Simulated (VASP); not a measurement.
# Cu2Se (Berzelianite) (F-43m) in VASP: notebook

The runs below take Cu2Se (Berzelianite) through single point, with PBE.

Everything below comes from runs of VASP 6.6.1. Logs are shortened: lines on timing, memory, paths and dates and some standing lists are left out, and cuts for length are marked.

**1. Starting point**

Symmetry: F-43m, No. 216, cubic system. The conventional cell has a = 5.840 Å, b = 5.840 Å, c = 5.840 Å, α = 90.00°, β = 90.00°, γ = 90.00°. Around Se (site symmetry -43m) lie 4 Cu at 2.53 Å. Cu (site symmetry -43m) has 4 Cu at 2.53 Å as nearest neighbours. Cu (site symmetry -43m) is surrounded by 4 Se at 2.53 Å and 4 Cu at 2.53 Å.

**2. Single point, PBE, spin-orbit coupling, no magnetisation**

INCAR reads:

```
ALGO = Normal ; EDIFF = 1E-4
ENCUT = 400 ; GGA = PE
GGA_COMPAT = False ; ISIF = 2
ISMEAR = 0 ; LASPH = True
LCHARG = False ; LMAXMIX = 4
LORBIT = 11 ; LREAL = False
LSORBIT = True ; LWAVE = False
MAGMOM = 0 0 0 0 0 0 0 0 0 ; NBANDS = 44
NELM = 100 ; PREC = Accurate
SIGMA = 0.02
```

KPOINTS reads:

```
k-points
0
Gamma
  6 6 6
```

POSCAR reads:

```
Cu2Se
1.0
    0.0000000000      2.9200000000      2.9200000000
    2.9200000000      0.0000000000      2.9200000000
    2.9200000000      2.9200000000      0.0000000000
Se Cu
1 2
Direct
    0.0000000000      0.0000000000      0.0000000000
    0.5000000000      0.5000000000      0.5000000000
    0.7500000000      0.7500000000      0.7500000000
```

Potentials or basis: VASP PAW PBE potentials, release 64 (Se, Cu).

The run is started by

```sh
$ cat potpaw_PBE.64/Se/POTCAR potpaw_PBE.64/Cu/POTCAR > POTCAR
$ mpirun -np 1 vasp_ncl > vasp.out
```

OUTCAR:

```text
EDIFF = 1E-4
   ENCUT = 400
   GGA = PE
   ISIF = 2
   ISMEAR = 0
   LASPH = True
   LORBIT = 11
   LREAL = False
   LSORBIT = True
   NELM = 100
   PREC = Accurate

 Found     22 irreducible k-points:

 Following reciprocal coordinates:
            Coordinates               Weight
  0.000000  0.000000  0.000000      1.000000
  0.166667  0.000000  0.000000      4.000000
 -0.166667  0.000000  0.000000      4.000000
  0.333333  0.000000  0.000000      4.000000
 -0.333333  0.000000  0.000000      4.000000
  0.500000  0.000000  0.000000      4.000000
   k-points           NKPTS =     22   k-points in BZ     NKDIM =     22   number of bands    NBANDS=     44
   number of dos      NEDOS =    301   number of ions     NIONS =      3
   total plane-waves  NPLWV =  21952
   dimension x,y,z NGX =    28 NGY =   28 NGZ =   28
   dimension x,y,z NGXF=    56 NGYF=   56 NGZF=   56
   ions per type =               1   2
   NGX,Y,Z   is equivalent  to a cutoff of  11.27, 11.27, 11.27 a.u.
   NGXF,Y,Z  is equivalent  to a cutoff of  22.54, 22.54, 22.54 a.u.
 SYSTEM =  unknown system
   PREC   = accura    normal or accurate (medium, high low for compatibility)
   ISTART =      0    job   : 0-new  1-cont  2-samecut
   ICHARG =      2    charge: 1-file 2-atom 10-const
   ISPIN  =      1    spin polarized calculation?
   LNONCOLLINEAR =      T non collinear calculations
   LSORBIT =      T    spin-orbit coupling
   LASPH  =      T    aspherical Exc in radial PAW
   ENCUT  =  400.0 eV  29.40 Ry    5.42 a.u.   6.73  6.73  6.73*2*pi/ulx,y,z
   NELM   =    100;   NELMIN=  2; NELMDL= -5     # of ELM steps
   EDIFF  = 0.1E-03   stopping-criterion for ELM
   LREAL  =      F    real-space projection
   EDIFFG = 0.1E-02   stopping-criterion for IOM
   NSW    =      0    number of steps for IOM
   IBRION =     -1    ionic relax: 0-MD 1-quasi-New 2-CG
   NFREE  =      0    steps in history (QN), initial steepest desc. (CG)
   ISIF   =      2    stress and relaxation
   ISYM   =      2    0-nonsym 1-usesym 2-fastsym
   POTIM  = 0.5000    time-step for ionic-motion
   TEBEG  =    0.0;   TEEND  =   0.0 temperature during run
   PSTRESS=    0.0 pullay stress
   NELECT =      28.0000    total number of electrons
   NUPDOWN=      -1.0000    fix difference up-down
   EMIN   =  10.00;   EMAX   =-10.00  energy-range for DOS
   EFERMI =   0.00;   METHOD = LEGACY
   ISMEAR =     0;   SIGMA  =   0.02  broadening in eV -4-tet -1-fermi 0-gaus
   EFERMI_NEDOS =   21; number of points for ismear=-14 and -15
   IALGO  =     38    algorithm
   IMIX   =      4    mixing-type and parameters
[... 310 lines left out ...]
  Total       -0.7615191     -0.7615191     -0.7615191      0.0000000      0.0000000      0.0000000
  in kB      -24.5026385    -24.5026385    -24.5026385      0.0000000      0.0000000      0.0000000
  external PRESSURE =     -24.5026385 kB  Pullay stress =       0.0000000 kB

 VOLUME and BASIS-vectors are now :
 -----------------------------------------------------------------------------
  energy-cutoff  :      400.00
  volume of cell :       49.79
      direct lattice vectors                 reciprocal lattice vectors
     0.000000000  2.920000000  2.920000000    -0.171232877  0.171232877  0.171232877
     2.920000000  0.000000000  2.920000000     0.171232877 -0.171232877  0.171232877
     2.920000000  2.920000000  0.000000000     0.171232877  0.171232877 -0.171232877

 POSITION                                       TOTAL-FORCE (eV/Angst)
 -----------------------------------------------------------------------------------
      0.00000      0.00000      0.00000        -0.000000      0.000000      0.000000
      2.92000      2.92000      2.92000        -0.000000     -0.000000     -0.000000
      4.38000      4.38000      4.38000         0.000000      0.000000      0.000000
 -----------------------------------------------------------------------------------
    total drift:                                0.000000      0.000000      0.000000

  FREE ENERGIE OF THE ION-ELECTRON SYSTEM (eV)
  ---------------------------------------------------
  free  energy   TOTEN  =       -10.8828918963 eV

  energy  without entropy=      -10.8825182212  energy(sigma->0) =      -10.88270506

 Spin-Orbit-Coupling matrix elements

 Ion:    1  E_soc:     -0.0407489
 l=   1
     0.0000000    -0.0067741    -0.0067741
    -0.0067741     0.0000000    -0.0067741
    -0.0067741    -0.0067741     0.0000000
 l=   2
     0.0000000    -0.0000042     0.0000000    -0.0000042    -0.0000133
    -0.0000042     0.0000000    -0.0000099    -0.0000042    -0.0000033
     0.0000000    -0.0000099     0.0000000    -0.0000099     0.0000000
    -0.0000042    -0.0000042    -0.0000099     0.0000000    -0.0000033
    -0.0000133    -0.0000033     0.0000000    -0.0000033     0.0000000
 l=   3
     0.0000000     0.0000000     0.0000000     0.0000000     0.0000000     0.0000000     0.0000000
     0.0000000     0.0000000     0.0000000     0.0000000     0.0000000     0.0000000     0.0000000
     0.0000000     0.0000000     0.0000000     0.0000000     0.0000000     0.0000000     0.0000000
     0.0000000     0.0000000     0.0000000     0.0000000     0.0000000     0.0000000     0.0000000
[... 29 lines left out ...]
 l=   2
     0.0000000    -0.0003085     0.0000000    -0.0003085    -0.0012963
    -0.0003085     0.0000000    -0.0009722    -0.0003085    -0.0003241
     0.0000000    -0.0009722     0.0000000    -0.0009722     0.0000000
    -0.0003085    -0.0003085    -0.0009722     0.0000000    -0.0003241
    -0.0012963    -0.0003241     0.0000000    -0.0003241     0.0000000
 l=   3
     0.0000000     0.0000000     0.0000000     0.0000000     0.0000000     0.0000000     0.0000000
     0.0000000     0.0000000     0.0000000     0.0000000     0.0000000     0.0000000     0.0000000
     0.0000000     0.0000000     0.0000000     0.0000000     0.0000000     0.0000000     0.0000000
     0.0000000     0.0000000     0.0000000     0.0000000     0.0000000     0.0000000     0.0000000
     0.0000000     0.0000000     0.0000000     0.0000000     0.0000000     0.0000000     0.0000000
     0.0000000     0.0000000     0.0000000     0.0000000     0.0000000     0.0000000     0.0000000
     0.0000000     0.0000000     0.0000000     0.0000000     0.0000000     0.0000000     0.0000000

 total charge

# of ion       s       p       d       tot
------------------------------------------
    1        1.463   2.251   0.057   3.770
    2        0.334   0.216   9.313   9.864
    3        0.392   0.359   9.226   9.978
--------------------------------------------------
tot          2.189   2.827  18.596  23.611

 magnetization (x)

# of ion       s       p       d       tot
------------------------------------------
    1        0.000  -0.000   0.000  -0.000
    2        0.000   0.000  -0.000  -0.000
    3       -0.000   0.000  -0.000  -0.000
--------------------------------------------------
tot         -0.000  -0.000  -0.000  -0.000

 magnetization (y)

# of ion       s       p       d       tot
------------------------------------------
    1        0.000   0.000   0.000   0.000
    2        0.000   0.000  -0.000  -0.000
    3        0.000   0.000  -0.000  -0.000
--------------------------------------------------
tot          0.000   0.000  -0.000   0.000

 magnetization (z)

# of ion       s       p       d       tot
------------------------------------------
    1        0.000  -0.000   0.000  -0.000
    2        0.000   0.000  -0.000  -0.000
    3        0.000   0.000  -0.000  -0.000
--------------------------------------------------
tot          0.000  -0.000  -0.000  -0.000
```

It took 94 s on 1 thread of Intel Xeon Platinum 8488C (Sapphire Rapids), shared host; peak memory 0.26 GiB.

These settings aren't checked as converged: the numbers below hold their error.

Results:

* Free energy: -10.8829 eV
* Pressure: -2.5 GPa
* Valence electrons inside the program's atomic spheres: Se 3.77; Cu 9.86, 9.98

Caveat: the run has no spin polarisation.

**3. Single point, PBE, spin-orbit coupling, no magnetisation**

INCAR reads:

```
ALGO = Normal ; EDIFF = 1E-7
ENCUT = 400 ; GGA = PE
GGA_COMPAT = False ; ISIF = 2
ISMEAR = 0 ; LASPH = True
LCHARG = False ; LMAXMIX = 4
LORBIT = 11 ; LREAL = False
LSORBIT = True ; LWAVE = False
MAGMOM = 0 0 0 0 0 0 0 0 0 ; NBANDS = 44
NELM = 100 ; PREC = Normal
SIGMA = 0.02
```

KPOINTS is that of step 2.

POSCAR is that of step 2.

Potentials or basis: VASP PAW PBE potentials, release 64 (Se, Cu).

The run is started by

```sh
$ cat potpaw_PBE.64/Se/POTCAR potpaw_PBE.64/Cu/POTCAR > POTCAR
$ mpirun -np 1 vasp_ncl > vasp.out
```

Wall time 76 s (1 thread of Intel Xeon Platinum 8488C (Sapphire Rapids), shared host); peak memory 0.2 GiB.

The run converged, but some of its settings lie outside the range that counts as converged, so its numbers aren't taken as properties of the crystal.

Results:

```
Free energy                                           : -10.8833 eV
Pressure                                              : -1.7 GPa
Valence electrons inside the program's atomic spheres : Se 3.77; Cu 9.87, 9.98
```

Caveat: the run has no spin polarisation.

**4. Single point, PBE, spin-orbit coupling, no magnetisation**

INCAR reads:

```
ALGO = Normal ; EDIFF = 1E-7
ENCUT = 400 ; GGA = PE
GGA_COMPAT = False ; ISIF = 2
ISMEAR = 0 ; LASPH = False
LCHARG = False ; LMAXMIX = 4
LORBIT = 11 ; LREAL = False
LSORBIT = True ; LWAVE = False
MAGMOM = 0 0 0 0 0 0 0 0 0 ; NBANDS = 44
NELM = 100 ; PREC = Accurate
SIGMA = 0.02
```

KPOINTS is that of step 3.

POSCAR is that of step 3.

The run is started by

```sh
$ cat potpaw_PBE.64/Se/POTCAR potpaw_PBE.64/Cu/POTCAR > POTCAR
$ mpirun -np 1 vasp_ncl > vasp.out
```

Wall time 2.3 min (1 thread of Intel Xeon Platinum 8488C (Sapphire Rapids), shared host); peak memory 0.27 GiB.

The run converged, but some of its settings lie outside the range that counts as converged, so its numbers aren't taken as properties of the crystal.

What came out:

* Free energy: -10.8815 eV
* Pressure: -1.7 GPa
* Valence electrons inside the program's atomic spheres: Se 3.77; Cu 9.87, 9.98

Caveat: the run has no spin polarisation.

**5. Single point, PBE, spin-orbit coupling, no magnetisation**

INCAR, as its differences from that of step 4:

```diff
@@ -1,5 +1,5 @@
 ALGO = Normal ; EDIFF = 1E-7
-ENCUT = 400 ; GGA = PE
+ENCUT = 650 ; GGA = PE
 GGA_COMPAT = False ; ISIF = 2
-ISMEAR = 0 ; LASPH = False
+ISMEAR = 0 ; LASPH = True
 LCHARG = False ; LMAXMIX = 4
```

KPOINTS reads:

```
k-points
0
Gamma
  5 5 5
```

POSCAR is that of step 4.

Potentials or basis: VASP PAW PBE potentials, release 64 (Se, Cu).

The run is started by

```sh
$ cat potpaw_PBE.64/Se/POTCAR potpaw_PBE.64/Cu/POTCAR > POTCAR
$ mpirun -np 1 vasp_ncl > vasp.out
```

OUTCAR:

```text
EDIFF = 1E-7
   ENCUT = 650
   GGA = PE
   ISIF = 2
   ISMEAR = 0
   LASPH = True
   LORBIT = 11
   LREAL = False
   LSORBIT = True
   NELM = 100
   PREC = Accurate

 Found     14 irreducible k-points:

 Following reciprocal coordinates:
            Coordinates               Weight
  0.000000  0.000000  0.000000      1.000000
  0.200000  0.000000  0.000000      4.000000
 -0.200000  0.000000  0.000000      4.000000
  0.400000  0.000000  0.000000      4.000000
 -0.400000  0.000000  0.000000      4.000000
  0.200000  0.200000  0.000000      6.000000
   k-points           NKPTS =     14   k-points in BZ     NKDIM =     14   number of bands    NBANDS=     44
   number of dos      NEDOS =    301   number of ions     NIONS =      3
[... 429 lines left out ...]
     0.0000000     0.0000000     0.0000000     0.0000000     0.0000000     0.0000000     0.0000000
     0.0000000     0.0000000     0.0000000     0.0000000     0.0000000     0.0000000     0.0000000
     0.0000000     0.0000000     0.0000000     0.0000000     0.0000000     0.0000000     0.0000000
     0.0000000     0.0000000     0.0000000     0.0000000     0.0000000     0.0000000     0.0000000
     0.0000000     0.0000000     0.0000000     0.0000000     0.0000000     0.0000000     0.0000000

 total charge

# of ion       s       p       d       tot
------------------------------------------
    1        1.459   2.262   0.056   3.776
    2        0.327   0.216   9.321   9.864
    3        0.390   0.359   9.227   9.976
--------------------------------------------------
tot          2.177   2.836  18.603  23.616

 magnetization (x)

# of ion       s       p       d       tot
------------------------------------------
    1        0.000   0.000  -0.000   0.000
    2       -0.000   0.000   0.000   0.000
    3        0.000  -0.000  -0.000  -0.000
--------------------------------------------------
tot         -0.000   0.000   0.000   0.000

 magnetization (y)

# of ion       s       p       d       tot
------------------------------------------
    1        0.000  -0.000   0.000  -0.000
    2        0.000   0.000  -0.000  -0.000
    3       -0.000   0.000   0.000   0.000
--------------------------------------------------
tot         -0.000  -0.000  -0.000  -0.000

 magnetization (z)

# of ion       s       p       d       tot
------------------------------------------
    1        0.000   0.000  -0.000   0.000
    2       -0.000   0.000  -0.000  -0.000
    3       -0.000   0.000   0.000  -0.000
--------------------------------------------------
tot         -0.000   0.000  -0.000  -0.000
```

stdout:

```text
POSCAR found type information on POSCAR SeCu
 POSCAR found :  2 types and       3 ions
 scaLAPACK will be used
 LDA part: xc-table for (Slater+PW92), standard interpolation
 POSCAR, INCAR and KPOINTS ok, starting setup
 FFT: planning ... GRIDC
 FFT: planning ... GRID_SOFT
 FFT: planning ... GRID
 WAVECAR not read
 entering main loop
```

It took 3.2 min on 1 thread of Intel Xeon Platinum 8488C (Sapphire Rapids), shared host; peak memory 0.42 GiB.

The run converged, but some of its settings lie outside the range that counts as converged, so its numbers aren't taken as properties of the crystal.

Results:

* Free energy: -10.8563 eV
* Pressure: -1.1 GPa
* Valence electrons inside the program's atomic spheres: Se 3.78; Cu 9.86, 9.98

Caveat: the k mesh is coarse (spacing up to 0.37 Å⁻¹), so the values aren't converged; the run has no spin polarisation.

**6. Single point, PBE, spin-orbit coupling, no magnetisation**

INCAR, as its differences from that of step 5:

```diff
@@ -1,3 +1,3 @@
 ALGO = Normal ; EDIFF = 1E-7
-ENCUT = 650 ; GGA = PE
+ENCUT = 340 ; GGA = PE
 GGA_COMPAT = False ; ISIF = 2
```

KPOINTS reads:

```
k-points
0
Gamma
  7 7 7
```

POSCAR is that of step 5.

Potentials or basis: VASP PAW PBE potentials, release 64 (Se, Cu).

The run is started by

```sh
$ cat potpaw_PBE.64/Se/POTCAR potpaw_PBE.64/Cu/POTCAR > POTCAR
$ mpirun -np 1 vasp_ncl > vasp.out
```

OUTCAR:

```text
EDIFF = 1E-7
   ENCUT = 340
   GGA = PE
   ISIF = 2
   ISMEAR = 0
   LASPH = True
   LORBIT = 11
   LREAL = False
   LSORBIT = True
   NELM = 100
   PREC = Accurate

 Found     30 irreducible k-points:

 Following reciprocal coordinates:
            Coordinates               Weight
  0.000000  0.000000  0.000000      1.000000
  0.142857  0.000000  0.000000      4.000000
 -0.142857  0.000000  0.000000      4.000000
  0.285714  0.000000  0.000000      4.000000
 -0.285714  0.000000  0.000000      4.000000
  0.428571  0.000000  0.000000      4.000000
   k-points           NKPTS =     30   k-points in BZ     NKDIM =     30   number of bands    NBANDS=     44
   number of dos      NEDOS =    301   number of ions     NIONS =      3
[... 429 lines left out ...]
     0.0000000     0.0000000     0.0000000     0.0000000     0.0000000     0.0000000     0.0000000
     0.0000000     0.0000000     0.0000000     0.0000000     0.0000000     0.0000000     0.0000000
     0.0000000     0.0000000     0.0000000     0.0000000     0.0000000     0.0000000     0.0000000
     0.0000000     0.0000000     0.0000000     0.0000000     0.0000000     0.0000000     0.0000000
     0.0000000     0.0000000     0.0000000     0.0000000     0.0000000     0.0000000     0.0000000

 total charge

# of ion       s       p       d       tot
------------------------------------------
    1        1.462   2.251   0.056   3.770
    2        0.329   0.217   9.315   9.861
    3        0.394   0.359   9.221   9.974
--------------------------------------------------
tot          2.185   2.828  18.592  23.605

 magnetization (x)

# of ion       s       p       d       tot
------------------------------------------
    1       -0.000   0.000  -0.000   0.000
    2        0.000   0.000  -0.000  -0.000
    3        0.000  -0.000   0.000   0.000
--------------------------------------------------
tot          0.000   0.000  -0.000   0.000

 magnetization (y)

# of ion       s       p       d       tot
------------------------------------------
    1        0.000   0.000  -0.000   0.000
    2        0.000   0.000   0.000   0.000
    3        0.000   0.000   0.000   0.000
--------------------------------------------------
tot          0.000   0.000   0.000   0.000

 magnetization (z)

# of ion       s       p       d       tot
------------------------------------------
    1        0.000   0.000   0.000   0.000
    2       -0.000  -0.000  -0.000  -0.000
    3       -0.000   0.000   0.000  -0.000
--------------------------------------------------
tot         -0.000   0.000  -0.000  -0.000
```

It took 3.1 min on 1 thread of Intel Xeon Platinum 8488C (Sapphire Rapids), shared host; peak memory 0.27 GiB.

The run converged, but some of its settings lie outside the range that counts as converged, so its numbers aren't taken as properties of the crystal.

What came out:

* Free energy: -10.9001 eV
* Pressure: -1.3 GPa
* Valence electrons inside the program's atomic spheres: Se 3.77; Cu 9.86, 9.97

Caveat: the cutoff is under 1.25 times the usual one of these potentials, so pressure, stress and relaxed cells hold a basis-set (Pulay) error; the run has no spin polarisation.
